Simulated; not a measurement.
Theory: DFT PBE, scalar-relativistic, plane waves, PAW. All cells share a 420 eV cutoff and Γ-centred k meshes spaced at most 0.3 Å⁻¹ (0.19 for metals, 2π included).

These are static lattice energies at zero pressure. The comparison covers the computed candidates alone. For metals, differences of a few meV/atom aren't resolved. No run is spin-polarised.

7 distinct structures were compared, and only named types are asked about.

Q: Which is lower for ZnCl₂, the rutile or the fluorite structure, and by how much?

A: The rutile structure, by 401 meV/atom. It takes 22.9 Å³/atom against 20.8.

Q: Which is lower for ZnCl₂, the anatase or the fluorite structure, and by how much?

A: The anatase structure, by 401 meV/atom. It takes 23.9 Å³/atom against 20.8.

Run times: 11 of the runs behind this needed 6.3 s to 3.5 min of wall time each (median 45 s), on 1 to 4 threads of various AMD EPYC, Arm Neoverse and Intel Xeon processors (where recorded). Some shared hosts; development build.
